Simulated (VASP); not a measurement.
Set up this calculation in VASP 6.6.1, as the native input.

* Task: single point
* Functional: PBE
* Potentials or basis: VASP PAW PBE potentials, release 64 (Sc_sv, S)
* Cutoff: 520 eV
* k mesh: 9 × 9 × 9
* Occupations: gaussian, width 0.017 eV
* Spin: no spin polarisation
* Further INCAR settings: ALGO = Normal; EDIFF = 1e-06

The structure of ScS lies in POSCAR:

```
ScS
1.0
    0.0000000000      2.5830000000      2.5830000000
    2.5830000000      0.0000000000      2.5830000000
    2.5830000000      2.5830000000      0.0000000000
Sc S
1 1
Direct
    0.5000000000      0.5000000000      0.5000000000
    0.0000000000      0.0000000000      0.0000000000
```

The input as run:

INCAR

```
PREC     = Accurate       # precision mode
ENCUT    = 520            # plane-wave cutoff, eV
EDIFF    = 1E-6           # SCF threshold, eV
ISMEAR   = 0              # smearing method
SIGMA    = 0.017          # smearing width, eV
LREAL    = False          # projectors in reciprocal space
LASPH    = True           # aspherical terms in the spheres
NELM     = 80             # most SCF steps
ALGO     = Normal         # electronic algorithm
ISIF     = 2              # what is computed and relaxed
LWAVE    = False          # write WAVECAR
LCHARG   = True           # write CHGCAR
GGA      = PE             # functional
LELF     = True           # ELF
LVHAR    = True
```

KPOINTS

```
Automatic mesh
0
Gamma
  9 9 9
```

Potentials or basis: VASP PAW PBE potentials, release 64 (Sc_sv, S).

The run is started by

```bash
$ cat potpaw_PBE.64/Sc_sv/POTCAR potpaw_PBE.64/S/POTCAR > POTCAR
$ mpirun -np 1 vasp_std > vasp.out
```

It gave:

```json
{
  "Pressure": "3.3 GPa",
  "Band gap on the k mesh": "none (metal or under the smearing width)"
}
```

Run time: 12 s on 1 thread of Intel(R) Xeon(R) Platinum 8559C (Emerald Rapids), on a shared host, peak memory 0.16 GiB.
